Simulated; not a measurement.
**FeSi2: response to strain**

FeSi2 is deformed so: zz strain of -1 %. What stress and forces result, by LAPW, PAW and all-electron datasets made for the crystal?

Program: an electronic-structure code. Level of theory: DFT PBEsol, scalar-relativistic. These are calculated values, not measurements.

## 1. The system as given

The structure is tetragonal, space group P4/mmm (No. 123). The conventional cell has a = 2.684 Å, b = 2.684 Å, c = 5.128 Å, α = 90.00°, β = 90.00°, γ = 90.00°. Around Fe (site symmetry 4/mmm) lie 8 Si at 2.35 Å and 4 Fe at 2.68 Å. Si (site symmetry 4mm) has 4 Fe at 2.35 Å and 6 Si at 2.36 to 2.77 Å as nearest neighbours.

As a file:

```
CELL_PARAMETERS angstrom
2.68400 0.00000 0.00000
0.00000 2.68400 0.00000
0.00000 0.00000 5.12800
ATOMIC_POSITIONS crystal
Fe 0.00000 0.00000 0.00000
Si 0.50000 0.50000 0.27000
Si 0.50000 0.50000 0.73000
```

Atoms are numbered in the order of the input: Fe1, Si2, Si3.

## 2. The deformed structure

Space group P4/mmm before, P4/mmm after.

## 3. All-electron LAPW

Contents of input.yaml:

```yaml
crystal:
  lattice:
    - [2.684, 0.0, 0.0]
    - [0.0, 2.684, 0.0]
    - [0.0, 0.0, 5.07672]
  atoms:
    - { symbol: Fe, position: [0.0, 0.0, 0.0], spin: 3.0 }
    - { symbol: Si, position: [0.5, 0.5, 0.27] }
    - { symbol: Si, position: [0.5, 0.5, 0.73] }
magnetization:
  spin_polarized: true
kpoints:
  mp_grid: { grid: [14, 14, 7] }
  band_path:
    path:
      - [0.0, 0.0, 0.0]
      - [0.0, 0.5, 0.0]
      - [0.5, 0.5, 0.0]
      - [0.0, 0.0, 0.0]
      - [0.0, 0.0, 0.5]
      - [0.0, 0.5, 0.5]
      - [0.5, 0.5, 0.5]
      - [0.0, 0.0, 0.5]
      - [0.0, 0.5, 0.0]
    npoints: 5
scf:
  occupations: { method: fermi_dirac, width: 0.08 }
hamiltonian:
  xc: pbesol
  pseudopotentials: { kind: all_electron, lapw: { basis_error: 0.0005 } }
output:
  forces: true
  stress: true
  eigenvalues: true
```

On the command line:

```bash
dft run input.yaml --threads 1 --pin off --max-ram 6144MiB --backend cpu --events-out ev --progress --plain --runs-dir out
```

Output (excerpt; [...] marks lines left out):

```text
LAPW: plane waves up to 9.105 Å⁻¹, error target 5.0e-4 eV per atom; small_component_spin mean_spin; Si in spheres of 1.074 Å, 12 of its electrons in bands, Dirac shells []; Fe in spheres of 1.267 Å, 16 of its electrons in bands, Dirac shells []
[...]
Pseudopotentials: kind: all_electron
Pseudopotential: Fe, LAPW, valence charge 16, Koelling and Harmon's equation, gaussian nucleus
Pseudopotential: Si, LAPW, valence charge 12, Koelling and Harmon's equation, gaussian nucleus
Functional definition: PBEsol
[...]
Crystal: 3 atoms, lattice volume = 36.572 Å³
Basis set: ecut = 315.82904985890553 eV, 475 PW (Γ), exchange–correlation at level 2
Bands: 26, of which v1, the nominal top of the filled ones, is band 20 counted from 1 (19 counted from 0)
Symmetry: 16 space group operations
Space group: P4/mmm (ITA 123), of the structure as read, at distance tolerance 3.3e-5 Å
Magnetic group: BNS 123.339 (UNI 999), of the structure as read, at distance tolerance 3.3e-5 Å
k-points: 144 of 1372
[...]
Starting moments: Σ|m| = 3 μB on 1 of 3 sites
[...]
SCF iter   1: F=—  HF=-50361.179956 eV  |F-HF|=—  |Δ(HF+E_count)|=         —  Δρ=8.15e-2 (↑4.58e-2 ↓8.15e-2)  dr2=4.18e0  dr2_m=1.18e0  M=0.614 μB ∫|m|=0.856 μB  β_m=0.30  ethr=1.04e-2  ⟨swp⟩=2.0  Hψ=51496  notcnv=0
[...]
spin=Collinear: Kerker preconditioning applied to the charge; magnetization (m = ρ↑ − ρ↓) channel mixes plain (no charge-response kernel on spin).
[...]
the basis was enlarged: its passes take 1.2 MiB over the memory plan, 2 of 2 planned eigensolver slots
[...]
SCF iter  15: F=-50359.934088 eV  HF=-50359.934088 eV  |F-HF|=1.46e-11  |Δ(HF+E_count)|=    0.00e0  Δρ=4.48e-8 (↑4.08e-8 ↓4.48e-8)  dr2=4.25e-12  dr2_m=4.99e-15  M=-0.000 μB ∫|m|=0.000 μB  ethr=1.87e-12 (applied; sched 1.00e-12)  ⟨swp⟩=2.0  Hψ=20060  notcnv=0
[...]
WARN: the starting moments were not kept: the SCF closed with an absolute magnetisation of 1.4e-6 μB, where they sum to 3 μB in size (1 site). That is at most 0.1 of that sum. Measured as dr2_m measures the in/out step, that magnetisation stands 3.5e-13 eV from none, at or under the [...]
NSCF: frozen V_eff on 41 k-points
SCF converged after 15 iterations
Magnetization: -0.0000 μB (20.0000 up, 20.0000 down)
Absolute magnetization: 0.0000 μB (∫|ρ↑−ρ↓|)
Spin contamination: 0.0000 ħ² per cell (⟨S²⟩ above its minimum at these occupations)
Per-site moments (μB) at R_I (Å): [(-1.1608081162961525e-6, 1.2669483466914444), (2.8675636087882594e-8, 1.0741594686445373), (2.8675636087882594e-8, 1.0741594686445373)]
Free energy (F): -50359.934088 eV
[...]
E sigma→0 (E₀):  -50359.922570 eV
Entropy (-TS):   -0.023038 eV (-7.679 meV/atom)
Fermi energy:    15.790811 eV
[...]
--- Forces (eV/Å), atoms counted from 1 ---
  atom   1  Fe     0.00000000    -0.00000000     0.00000000
  atom   2  Si     0.00000000     0.00000000     0.25548759
  atom   3  Si    -0.00000000     0.00000000    -0.25548759
[...]
--- Stress (GPa, compression-positive) ---
       -0.032886       0.000000       0.000000
        0.000000      -0.032886      -0.000000
        0.000000      -0.000000       2.183680
  P = ⅓ Tr σ = 0.7060 GPa (7.060 kbar)
--- Band table (eV; the first three rows and the last of 288) ---
  k-point 0 ↑: bands = ["-118.4022", "-118.3998", "-74.6948", "-74.6948", "-74.6933", "-74.6933", "-74.6660", "-74.6470", "-71.0051", "-37.2706", "-37.2706", "-37.1305", "1.7660", "6.6861", "7.7700", "12.1261", "14.1777", "14.2506", "14.2506", "15.1198", "20.2851", "20.2851", "22.5752", [...]
[...]
```

It took 2.2 min on 1 thread of Arm Neoverse V2, shared host; peak memory 0.93 GiB.

This run gives: pressure 0.71 GPa; no gap; largest force 0.255 eV/Å; the start moments died away.

## 4. PAW with frozen cores

Contents of input.yaml:

```yaml
crystal:
  lattice:
    - [2.684, 0.0, 0.0]
    - [0.0, 2.684, 0.0]
    - [0.0, 0.0, 5.07672]
  atoms:
    - { symbol: Fe, position: [0.0, 0.0, 0.0], spin: 3.0 }
    - { symbol: Si, position: [0.5, 0.5, 0.27] }
    - { symbol: Si, position: [0.5, 0.5, 0.73] }
magnetization:
  spin_polarized: true
kpoints:
  mp_grid: { grid: [14, 14, 7] }
scf:
  occupations: { method: fermi_dirac, width: 0.08 }
hamiltonian:
  xc: pbesol
  pseudopotentials: { kind: paw }
output:
  forces: true
  stress: true
  eigenvalues: true
  efg: { contact_densities: true }
```

On the command line:

```bash
dft run input.yaml --threads 1 --pin off --max-ram 6144MiB --backend cpu --events-out ev --progress --plain --runs-dir out
```

Output:

```text
Engine: dft
Pseudopotentials: kind: paw
Pseudopotential: Fe, paw, valence charge 16, recommended cutoff 420 eV (normal)
Pseudopotential: Si, paw, valence charge 4, recommended cutoff 420 eV (normal)
[... 1 set-up line as earlier in the session ...]
  exchange = pbesol_x
  correlation = pbesol_c
Crystal: 3 atoms, lattice volume = 36.572 Å³
Basis set: ecut = 420 eV, 741 PW (Γ), exchange–correlation on 36×36×72 points (8 copies of the dense FFT grid, shifted against one another)
Bands: 18, of which v1, the nominal top of the filled ones, is band 12 counted from 1 (11 counted from 0)
[... 2 set-up lines as earlier in the session ...]
Magnetic group: BNS 123.339 (UNI 999), of the structure as read, at distance tolerance 3.3e-5 Å
k-points: 144 of 1372
Non-local potential: Fe, projectors of the file, l = 0: 3, l = 1: 2, l = 2: 3, l = 3: 1
Non-local potential: Si, projectors of the file, l = 0: 2, l = 1: 2, l = 2: 2
PAW form: soft (Blöchl's): semilocal exchange-correlation on the pseudo side does not see the compensation charge
PAW frozen core: Fe, regenerated for the run's functional, and the local potential with it (the file was generated under x = pbe(κ = 0.804, μ = 0.2195149727645171), c = pbe(β = 0.06672455060314922))
PAW frozen core: Si, regenerated for the run's functional, and the local potential with it (the file was generated under x = pbe(κ = 0.804, μ = 0.2195149727645171), c = pbe(β = 0.06672455060314922))
PAW one-centre angular grid: Fe, 590 points (default); XC on 64 Gauss nodes
PAW one-centre angular grid: Si, 110 points (default); XC on 64 Gauss nodes
Initial density: superposition of atomic densities (chi_scale 0.1, normalization cell)
Starting moments: Σ|m| = 3 μB on 1 of 3 sites
Initial wavefunctions: pseudopotential atomic-orbital guess
Functional: x = pbesol(κ = 0.804, μ = 0.12345679012345678), c = pbesol(β = 0.046)
SCF iter   1: F=—  HF=-5693.509519 eV  |F-HF|=—  |Δ(HF+E_count)|=         —  Δρ=2.06e-1 (↑2.06e-1 ↓1.27e-1)  dr2=2.65e0  dr2_m=8.89e0  M=0.204 μB ∫|m|=0.451 μB  β_m=0.30  ethr=3.10e-3  ⟨swp⟩=5.6  Hψ=25941  notcnv=0
Mixer restart at iter 1: flushing history
preconditioner: auto → none  [metal: Δε(μ)=0.006 eV  Ē_g=9.144 eV  σ=0.080 eV  W_gap=0.02  n_scr=8 (ndim 8)  ℏωp=24.6 eV  f_vac=0.000  D(μ)=1.15/eV (n_scr^D=6)  sad-step TF]
SCF iter   2: F=—  HF=-5692.014643 eV  |F-HF|=—  |Δ(HF+E_count)|=    1.49e0  Δρ=1.17e-1 (↑1.09e-1 ↓1.17e-1)  dr2=1.39e0  dr2_m=4.11e0  M=0.266 μB ∫|m|=0.487 μB  β_m=0.54  ethr=3.10e-3  ⟨swp⟩=2.5  Hψ=11386  notcnv=0  defer=147
SCF iter   3: F=—  HF=-5696.428896 eV  |F-HF|=—  |Δ(HF+E_count)|=    4.41e0  Δρ=1.58e-1 (↑1.58e-1 ↓6.95e-2)  dr2=1.97e1  dr2_m=6.99e-1  M=0.092 μB ∫|m|=0.240 μB  β_m=0.31  ethr=3.10e-3  ⟨swp⟩=4.1  Hψ=15682  notcnv=0  defer=165  recentre
SCF iter   4: F=—  HF=-5693.149747 eV  |F-HF|=—  |Δ(HF+E_count)|=    3.28e0  Δρ=3.56e-2 (↑3.21e-2 ↓3.56e-2)  dr2=8.84e-2  dr2_m=3.72e-1  M=0.147 μB ∫|m|=0.270 μB  β_m=0.40  ethr=3.10e-3  ⟨swp⟩=3.7  Hψ=14403  notcnv=0  defer=117
SCF iter   5: F=—  HF=-5693.365402 eV  |F-HF|=—  |Δ(HF+E_count)|=   2.16e-1  Δρ=4.35e-3 (↑2.84e-3 ↓4.35e-3)  dr2=9.33e-3  dr2_m=2.10e-3  M=0.074 μB ∫|m|=0.126 μB  β_m=0.65  ethr=3.68e-4  ⟨swp⟩=3.1  Hψ=11542  notcnv=0  defer=169
SCF iter   6: F=—  HF=-5693.369043 eV  |F-HF|=—  |Δ(HF+E_count)|=   3.64e-3  Δρ=4.77e-3 (↑1.16e-3 ↓4.77e-3)  dr2=6.56e-3  dr2_m=1.89e-3  M=0.051 μB ∫|m|=0.082 μB  β_m=0.82  ethr=3.89e-5  ⟨swp⟩=2.4  Hψ=8503  notcnv=0  defer=168
SCF iter   7: F=—  HF=-5693.367169 eV  |F-HF|=—  |Δ(HF+E_count)|=   1.87e-3  Δρ=3.34e-3 (↑3.20e-3 ↓3.34e-3)  dr2=1.41e-2  dr2_m=4.91e-5  M=0.009 μB ∫|m|=0.011 μB  β_m=0.79  ethr=2.74e-5  ⟨swp⟩=2.4  Hψ=9945  notcnv=0  defer=169
SCF iter   8: F=—  HF=-5693.368047 eV  |F-HF|=—  |Δ(HF+E_count)|=   8.79e-4  Δρ=2.18e-3 (↑2.18e-3 ↓1.32e-3)  dr2=4.06e-3  dr2_m=9.00e-5  M=0.011 μB ∫|m|=0.016 μB  β_m=0.89  ethr=2.74e-5  ⟨swp⟩=1.8  Hψ=6341  notcnv=0  defer=169
SCF iter   9: F=—  HF=-5693.368043 eV  |F-HF|=—  |Δ(HF+E_count)|=   4.80e-6  Δρ=8.24e-4 (↑8.24e-4 ↓1.70e-4)  dr2=2.69e-4  dr2_m=5.62e-5  M=0.008 μB ∫|m|=0.011 μB  β_m=0.95  ethr=1.69e-5  ⟨swp⟩=2.1  Hψ=6288  notcnv=0  defer=170
SCF iter  10: F=—  HF=-5693.368046 eV  |F-HF|=—  |Δ(HF+E_count)|=   2.89e-6  Δρ=8.77e-5 (↑8.77e-5 ↓8.76e-5)  dr2=4.40e-7  dr2_m=2.44e-6  M=0.001 μB ∫|m|=0.002 μB  β_m=0.93  ethr=1.12e-6  ⟨swp⟩=2.0  Hψ=7027  notcnv=0  defer=170
SCF iter  11: F=—  HF=-5693.368046 eV  |F-HF|=—  |Δ(HF+E_count)|=   8.79e-7  Δρ=2.08e-5 (↑1.45e-5 ↓2.08e-5)  dr2=7.99e-8  dr2_m=9.65e-8  M=0.000 μB ∫|m|=0.000 μB  β_m=0.96  ethr=1.83e-9  ⟨swp⟩=2.1  Hψ=8906  notcnv=0  defer=170
SCF iter  12: F=—  HF=-5693.368046 eV  |F-HF|=—  |Δ(HF+E_count)|=   1.22e-8  Δρ=3.98e-6 (↑3.26e-6 ↓3.98e-6)  dr2=2.20e-8  dr2_m=6.07e-11  M=-0.000 μB ∫|m|=0.000 μB  β_m=0.87  ethr=3.33e-10  ⟨swp⟩=2.3  Hψ=8262  notcnv=0  defer=170
SCF iter  13: F=-5693.368046 eV  HF=-5693.368046 eV  |F-HF|=7.09e-11  |Δ(HF+E_count)|=  9.33e-10  Δρ=2.14e-7 (↑2.14e-7 ↓1.84e-7)  dr2=9.01e-11  dr2_m=1.15e-12  M=0.000 μB ∫|m|=0.000 μB  ethr=9.17e-11  ⟨swp⟩=4.8  Hψ=18443  notcnv=0
SCF 1 converged in 13 iterations: F = -5693.368046 eV  dr2 = 9.01e-11
WARN: the starting moments were not kept: the SCF closed with an absolute magnetisation of 3.0e-6 μB, where they sum to 3 μB in size (1 site). That is at most 0.1 of that sum. Measured as dr2_m measures the in/out step, that magnetisation stands 8.3e-12 eV from none, at or under the dr2_threshold of 1.0e-7 eV: it is no larger than a step whose dr2_m would equal this threshold. The system may hold no moment; this SCF shows only that its start led to no more than that. To try another start: raise the starting moments (crystal.atoms[].spin, magnetization.per_species, magnetization.initial_magnetization, or on a non-collinear deck that types none of these the spinor_matrix: blocks that start its atoms; where the total moment is fixed, keep their sum and leave initial_magnetization as it is; typed ones take the place of any that the run laid by itself, positive ones on a crystal's lanthanoids without a Hubbard term where scf.initial_density.shell_occupations: [] is typed) or, if the notice of its spin-set hold's release reads "site moments contracting" or "site moments show no strong build", lengthen the hold (scf.mixing.spin_hold: { on: { confirm: 4 } }). Each may lead to a state that holds a moment. A second SCF, from the converged charge density, with the starting moments and any scf.initial_density.shell_occupations laid on it anew, would have followed, and was not run: the deck does not ask for one (magnetization.retry_lost_moments is false, the default). To let it run, set magnetization.retry_lost_moments: true and run the deck again, where that key's refused combinations let it; where memory then withholds it, that run's warning says so.
SCF converged after 13 iterations
Magnetization: 0.0000 μB (12.0000 up, 12.0000 down)
Absolute magnetization: 0.0000 μB (∫|ρ↑−ρ↓|, with the PAW one-centre terms)
Spin contamination: 0.0000 ħ² per cell (⟨S²⟩ above its minimum at these occupations)
Per-site moments (μB) at R_I (Å): [(1.85735510397216e-6, 0.9657069882162478), (-1.2931340285789697e-9, 0.9633076199999998), (-1.2931340784099072e-9, 0.9633076199999998)]
Free energy (F): -5693.368046 eV
Harris-Foulkes:  -5693.368046 eV  (|F-HF|=7.09e-11)
Internal energy: -5693.345057 eV  (E = F + TS)
E sigma→0 (E₀):  -5693.356552 eV
Entropy (-TS):   -0.022989 eV (-7.663 meV/atom)
Fermi energy:    14.400415 eV
--- Per-component energies (eV) ---
  E_band       = -221.307261
  E_kinetic    = 449.147661
  E_local      = -3499.363478  (includes V_loc(G=0)·N_el)
  E_nonlocal   = 264.152406
  E_hartree    = 1559.141911
  E_xc         = -233.077225
  E_vxc        = -253.878228  (∫ρ·V_xc dr)
  E_paw        = -2330.879677  (= ΣΔE_a)
  E_vpaw       = -299.649689  (= ΣTr[D̂ρ^β])
  E_aug_tail   = 0.000911  (compensation charges beyond the density's cutoff)
  E_ewald      = -1902.709889
  E_core_change = 0.242323  (= ΣΔE_core)
  E_smearing   = -0.022989  (= −TS)
  E_closure    = 0.000000  (closes the sum)
  Σ components = -5693.368046   (vs F -5693.368046, Δ=0.00e0)
--- Forces (eV/Å), atoms counted from 1 ---
  atom   1  Fe    -0.00000000     0.00000000     0.00000000
  atom   2  Si    -0.00000000     0.00000000     0.25466752
  atom   3  Si     0.00000000     0.00000000    -0.25466752
  max |Σ_I F_I| component: 6.94e-18 eV/Å
--- Stress (GPa, compression-positive) ---
       -0.059973      -0.000000       0.000000
       -0.000000      -0.059973      -0.000000
        0.000000      -0.000000       2.217295
  P = ⅓ Tr σ = 0.6991 GPa (6.991 kbar)
--- PAW observables at the nuclei: V_zz in 10²¹ V/m², potentials from the cell's mean, atoms counted from 1 ---
  atom   1  Fe V_zz =    -4.838473   η = 0.0000   by run symmetry: allowed
            electrostatic potential = -3209.472296 V   contact ρ = 100347.057651 e/Å³   contact ρ_s (e/Å³): all electrons -0.000007, valence -0.000001
  atom   2  Si V_zz =    -2.843944   η = 0.0000   by run symmetry: allowed
            electrostatic potential = -1365.718531 V   contact ρ = 12760.404314 e/Å³   contact ρ_s (e/Å³): all electrons +0.000000, valence +0.000000
  atom   3  Si V_zz =    -2.843944   η = 0.0000   by run symmetry: allowed
            electrostatic potential = -1365.718531 V   contact ρ = 12760.404314 e/Å³   contact ρ_s (e/Å³): all electrons +0.000000, valence +0.000000
--- Band table (eV; the first three rows and the last of 288) ---
  k-point 0 ↑: bands = ["-72.4043", "-38.6658", "-38.6658", "-38.5163", "0.3703", "5.2970", "6.3822", "10.7314", "12.7897", "12.8616", "12.8616", "13.7269", "18.8986", "18.8986", "21.1877", "21.5821", "22.4682", "22.5588"]
  k-point 1 ↑: bands = ["-72.4043", "-38.6658", "-38.6658", "-38.5163", "0.4860", "4.3789", "7.4161", "10.7352", "12.7469", "12.8524", "12.8524", "13.7270", "19.0304", "19.0304", "19.9099", "21.3417", "22.8184", "23.3152"]
  k-point 2 ↑: bands = ["-72.4043", "-38.6658", "-38.6658", "-38.5163", "0.8291", "3.2333", "8.8550", "10.7435", "12.5836", "12.8320", "12.8320", "13.7272", "18.2692", "19.4033", "19.4033", "20.9906", "22.2077", "22.2077"]
  k-point 143 ↓: bands = ["-72.3789", "-38.7879", "-38.7879", "-38.4863", "6.7881", "9.0845", "9.0845", "9.9406", "10.9967", "10.9967", "12.5776", "14.5557", "14.9335", "14.9335", "15.6400", "17.1912", "18.2956", "18.7619"]
```

Run time: 18 s. Hardware: 1 thread of Arm Neoverse V2, shared host; peak memory 0.48 GiB.

This run gives: pressure 0.70 GPa; no gap; largest force 0.255 eV/Å; the start moments died away; Vzz Fe1 -4.84 (η = 0.00), Si2 -2.84 (η = 0.00) (10²¹ V/m²).

[end of part 1 of 2]
